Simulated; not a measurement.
# InP (P6_3mc): convergence with ecutrho ratio

Aim: find how far ecutrho ratio must go before the results for InP settle, at PBE. This setting moves, with any that are tied to it; all else stays.

All numbers are computed with an electronic-structure code; they aren't measurements. Logs are shortened: lines on timing, memory, paths and dates and some standing lists are left out, and cuts for length are marked.

**1. The crystal as given**

Symmetry: P6_3mc, No. 186, hexagonal system. The conventional cell has a = 4.168 Å, b = 4.168 Å, c = 6.840 Å, α = 90.00°, β = 90.00°, γ = 120.00°. In (site symmetry 3m) is surrounded by 4 P at 2.55 to 2.56 Å. Around P (site symmetry 3m) lie 4 In at 2.55 to 2.56 Å.

Measurements of this composition are mostly on another form, of space group No. 216.

**2. With ecutrho ratio 4**

input.yaml reads:

```yaml
crystal:
  lattice:
    - [4.1681106533, 0.0, 0.0]
    - [-2.0840553266, 3.6096897115, 0.0]
    - [0.0, 0.0, 6.83999007]
  atoms:
    - { symbol: In, position: [0.3333333333, 0.6666666667, 0.00019625] }
    - { symbol: In, position: [0.6666666667, 0.3333333333, 0.50019625] }
    - { symbol: P, position: [0.3333333333, 0.6666666667, 0.37480475] }
    - { symbol: P, position: [0.6666666667, 0.3333333333, 0.87480475] }
hamiltonian:
  xc: pbe
  pseudopotentials: { kind: paw }
kpoints:
  mp_grid: { grid: [6, 6, 4] }
scf:
  occupations: { method: cold, width: 0.05 }
output:
  forces: true
  stress: true
  eigenvalues: true
basis:
  ecutrho_ratio: 4
```

Potentials or basis: built-in PAW.

Started as:

```console
> dft run input.yaml --threads 2 --pin off --max-ram 5632MiB --backend cpu --events-out ev --progress --plain --runs-dir out
```

The program printed:

```text
Warning: RAYON_NUM_THREADS=2 ignored (pool sized by the plan → 2); use --threads N
Engine: dft, x86_64-unknown-linux-gnu
Pseudopotentials: kind: paw
Pseudopotential: In, paw, valence charge 13, recommended cutoff 420 eV (normal), In.paw
Pseudopotential: P, paw, valence charge 5, recommended cutoff 420 eV (normal), P.paw
Functional definition: PBE
  parameter kappa = 0.804
  parameter beta = 0.06672455060314922
  exchange = pbe_x(kappa = kappa, mu = beta*pi^2/3)
  correlation = pbe_c(beta = beta)
Crystal: 4 atoms, lattice volume = 102.912 Å³
Basis set: ecut = 420 eV, 1985 PW (Γ), exchange–correlation on 60×60×96 points (8 copies of the dense FFT grid, shifted against one another)
Bands: 22, of which v1, the nominal top of the filled ones, is band 18 counted from 1 (17 counted from 0)
Symmetry: 12 space group operations
Space group: P63mc (ITA 186), of the structure as read, at distance tolerance 4.7e-5 Å
k-points: 21 of 144 (time reversal used)
Non-local potential: In, projectors of the file, l = 0: 2, l = 1: 2, l = 2: 2, l = 3: 2
Non-local potential: P, projectors of the file, l = 0: 2, l = 1: 2, l = 2: 2
PAW form: soft (Blöchl's): semilocal exchange-correlation on the pseudo side does not see the compensation charge
PAW one-centre angular grid: In, 590 points (default); XC on 64 Gauss nodes
PAW one-centre angular grid: P, 110 points (default); XC on 64 Gauss nodes
Initial density: superposition of atomic densities (neutral atoms: chi_scale 0, normalization atom), corrected by the library's trained network
Initial wavefunctions: pseudopotential atomic-orbital guess
Functional: x = pbe(κ = 0.804, μ = 0.2195149727645171), c = pbe(β = 0.06672455060314922)
SCF iter   1: F=—  HF=-12707.973511 eV  |F-HF|=—  |Δ(HF+E_count)|=         —  Δρ=1.75e-3  dr2=6.49e-3  ethr=1.77e-3  ⟨swp⟩=7.1  Hψ=2476  notcnv=0
preconditioner: auto → Resta (q_TF=auto, 2.290 Å⁻¹)  ε∞=3.8  [insulator: Δε(μ)=0.642 eV  Ē_g=13.233 eV  σ=0.050 eV  W_gap=1.00  n_scr=22 (ndim 8)  ℏωp=22.0 eV  f_vac=0.034  D(μ)=0.00/eV (n_scr^D=0)  ε∞_Penn≈3.8]
SCF iter   2: F=—  HF=-12707.967327 eV  |F-HF|=—  |Δ(HF+E_count)|=   6.18e-3  S|Δr|=    0.00e0  Δρ=8.78e-4  dr2=9.76e-4  ethr=1.80e-5  ⟨swp⟩=2.4  Hψ=1038  notcnv=0
SCF iter   3: F=—  HF=-12707.967181 eV  |F-HF|=—  |Δ(HF+E_count)|=   1.46e-4  S|Δr|=    0.00e0  Δρ=2.80e-4  dr2=1.54e-4  ethr=2.71e-6  ⟨swp⟩=3.0  Hψ=861  notcnv=0
SCF iter   4: F=—  HF=-12707.967233 eV  |F-HF|=—  |Δ(HF+E_count)|=   5.23e-5  S|Δr|=    0.00e0  Δρ=1.27e-4  dr2=2.17e-5  ethr=4.27e-7  ⟨swp⟩=2.0  Hψ=600  notcnv=0
SCF iter   5: F=—  HF=-12707.967247 eV  |F-HF|=—  |Δ(HF+E_count)|=   1.37e-5  S|Δr|=    0.00e0  Δρ=2.46e-5  dr2=6.85e-7  ethr=6.02e-8  ⟨swp⟩=3.0  Hψ=962  notcnv=0
SCF iter   6: F=-12707.967248 eV  HF=-12707.967248 eV  |F-HF|=7.29e-8  |Δ(HF+E_count)|=   9.21e-7  S|Δr|=    0.00e0  Δρ=3.84e-6  dr2=2.14e-8  ethr=2.78e-10  ⟨swp⟩=7.7  Hψ=2366  notcnv=0
SCF 1 converged in 6 iterations: F = -12707.967248 eV  dr2 = 2.14e-8
SCF converged after 6 iterations
Stability not checked: this state was not tested for a lower state beside it, because cold or Methfessel-Paxton smearing, or corrected tetrahedra, fill the levels in a way that the test cannot read (fill_not_monotonic; see scf.lower_state_search)
Free energy (F): -12707.967248 eV
Harris-Foulkes:  -12707.967248 eV  (|F-HF|=7.29e-8)
Internal energy: -12707.967248 eV  (E = F + TS)
E sigma→0 (E₀):  -12707.967248 eV
Fermi energy:    7.130439 eV
Step filling:    the computed levels leave a gap of 0.6561 eV = 13.1 smearing widths at the electron count; against every level under it full and every level over it empty, smearing changes F+E_penalty+E_count by -3.75e-23 meV and its σ→0 estimate by -3.77e-20 meV
--- Per-component energies (eV) ---
  E_band       = -112.272396
  E_kinetic    = 626.268518
  E_local      = -2828.066568  (includes V_loc(G=0)·N_el)
  E_nonlocal   = 802.856466
  E_hartree    = 1115.325773
  E_xc         = -552.759674
  E_vxc        = -319.158878  (∫ρ·V_xc dr)
  E_paw        = -9450.500864  (= ΣΔE_a)
  E_vpaw       = -624.827317  (= ΣTr[D̂ρ^β])
  E_aug_tail   = 0.000058  (compensation charges beyond the density's cutoff)
  E_ewald      = -2421.090957
  E_smearing   = 0.000000  (= −TS)
  E_closure    = -0.000000  (closes the sum)
  Σ components = -12707.967248   (vs F -12707.967248, Δ=0.00e0)
--- Forces (eV/Å), atoms counted from 1 ---
  atom   1  In     0.00000000    -0.00000000     0.00230756
  atom   2  In    -0.00000000     0.00000000     0.00230756
  atom   3  P      0.00000000    -0.00000000    -0.00230007
  atom   4  P      0.00000000     0.00000000    -0.00230007
  max |Σ_I F_I| component: 1.50e-5 eV/Å
--- Stress (GPa, compression-positive) ---
        1.762021      -0.000000      -0.000000
       -0.000000       1.762021       0.000000
       -0.000000       0.000000       1.711791
  P = ⅓ Tr σ = 1.7453 GPa (17.453 kbar)
--- Band table (eV; the first three rows and the last of 21) ---
  k-point 0: bands = ["-7.5365", "-7.4255", "-7.4189", "-7.4189", "-7.3979", "-7.3979", "-7.2996", "-7.2996", "-7.2679", "-7.2679", "-4.6540", "-2.9934", "1.1021", "5.7634", "5.7634", "6.6625", "6.7661", "6.7661", "7.4222", "7.9631", "10.7197", "10.7197"]
  k-point 1: bands = ["-7.5206", "-7.4422", "-7.4166", "-7.4166", "-7.4017", "-7.4017", "-7.2943", "-7.2943", "-7.2719", "-7.2719", "-4.4827", "-3.3583", "1.7750", "5.1400", "5.8879", "5.8879", "6.5906", "6.5906", "8.1226", "8.5116", "10.8754", "10.8754"]
  k-point 2: bands = ["-7.4818", "-7.4818", "-7.4098", "-7.4098", "-7.4098", "-7.4098", "-7.2824", "-7.2824", "-7.2824", "-7.2824", "-4.0022", "-4.0022", "3.3064", "3.3064", "6.2147", "6.2147", "6.2147", "6.2147", "8.5304", "8.5304", "11.3090", "11.3090"]
  k-point 20: bands = ["-7.5577", "-7.5577", "-7.3678", "-7.3678", "-7.3623", "-7.3623", "-7.2886", "-7.2886", "-7.2851", "-7.2851", "-2.4862", "-2.4862", "1.1598", "1.1598", "3.5996", "3.5996", "5.3438", "5.3438", "9.2858", "9.2858", "11.4356", "11.4356"]
```

It took 7.1 s on 2 threads of Intel Xeon at 2.50GHz (Skylake/Cascade Lake), shared host; peak memory 0.36 GiB.

What came out:

- Free energy: -12707.9672 eV
- Pressure: 1.7 GPa
- Band gap on the k mesh: 0.66 eV, direct

**3. With ecutrho ratio 5**

Changes to input.yaml since step 2:

```diff
@@ -22,2 +22,2 @@
 basis:
-  ecutrho_ratio: 4
+  ecutrho_ratio: 5
```

Potentials or basis: built-in PAW.

Started as:

```console
> dft run input.yaml --threads 2 --pin off --max-ram 5632MiB --backend cpu --events-out ev --progress --plain --runs-dir out
```

Run time: 6.7 s. Hardware: 2 threads of Intel Xeon at 2.50GHz (Skylake/Cascade Lake), shared host; peak memory 0.37 GiB.

Results:

| Quantity | Value |
| --- | --- |
| Free energy | -12707.9672 eV |
| Pressure | 1.7 GPa |
| Band gap on the k mesh | 0.66 eV, direct |

**4. With ecutrho ratio 6**

Changes to input.yaml since step 3:

```diff
@@ -22,2 +22,2 @@
 basis:
-  ecutrho_ratio: 5
+  ecutrho_ratio: 6
```

Started as:

```console
> dft run input.yaml --threads 2 --pin off --max-ram 5632MiB --backend cpu --events-out ev --progress --plain --runs-dir out
```

Run time: 6.9 s. Hardware: 2 threads of Intel Xeon at 2.50GHz (Skylake/Cascade Lake), shared host; peak memory 0.38 GiB.

Results:

| Property | Result |
| --- | --- |
| Free energy | -12707.9672 eV |
| Pressure | 1.7 GPa |
| Band gap on the k mesh | 0.66 eV, direct |

**5. With ecutrho ratio 8**

Changes to input.yaml since step 4:

```diff
@@ -22,2 +22,2 @@
 basis:
-  ecutrho_ratio: 6
+  ecutrho_ratio: 8
```

Started as:

```console
> dft run input.yaml --threads 2 --pin off --max-ram 5632MiB --backend cpu --events-out ev --progress --plain --runs-dir out
```

It took 6.5 s on 2 threads of Intel Xeon at 2.50GHz (Skylake/Cascade Lake), shared host; peak memory 0.41 GiB.

Results (log left out):

```
Free energy            : -12707.9672 eV
Pressure               : 1.7 GPa
Band gap on the k mesh : 0.66 eV, direct
```

**6. With ecutrho ratio 10**

Changes to input.yaml since step 5:

```diff
@@ -22,2 +22,2 @@
 basis:
-  ecutrho_ratio: 8
+  ecutrho_ratio: 10
```

Potentials or basis: built-in PAW.

Started as:

```console
> dft run input.yaml --threads 2 --pin off --max-ram 5632MiB --backend cpu --events-out ev --progress --plain --runs-dir out
```

It took 8.4 s on 2 threads of Intel Xeon at 2.50GHz (Skylake/Cascade Lake), shared host; peak memory 0.46 GiB.

The run converged. Its results:

```
Free energy            : -12707.9672 eV
Pressure               : 1.7 GPa
Band gap on the k mesh : 0.66 eV, direct
```

**7. With ecutrho ratio 12**

Changes to input.yaml since step 6:

```diff
@@ -22,2 +22,2 @@
 basis:
-  ecutrho_ratio: 10
+  ecutrho_ratio: 12
```

Started as:

```console
> dft run input.yaml --threads 2 --pin off --max-ram 5632MiB --backend cpu --events-out ev --progress --plain --runs-dir out
```

It took 12 s on 2 threads of Intel Xeon at 2.50GHz (Skylake/Cascade Lake), shared host; peak memory 0.5 GiB.

The run converged. Its results:

| Quantity | Value |
| --- | --- |
| Free energy | -12707.9672 eV |
| Pressure | 1.7 GPa |
| Band gap on the k mesh | 0.66 eV, direct |

**8. Result**

```
ecutrho ratio  energy less the tightest run, at zero smearing (meV/atom)  SCF cycles  CPU time (s)  peak memory (GiB)
            4                                                       0.00           6           8.3               0.36
            5                                                       0.00           6           8.9               0.37
            6                                                       0.00           6             9               0.38
            8                                                       0.00           6             9               0.41
           10                                                       0.00           6           9.7               0.46
           12                                                       0.00           6            11                0.5
```

Against the tightest run, the energy stays within 1 meV/atom from 4 on. The tightest run that finished is the yardstick and may itself not be fully converged.

Caveats: spin-orbit coupling is left out, which moves the levels of the heavy elements.
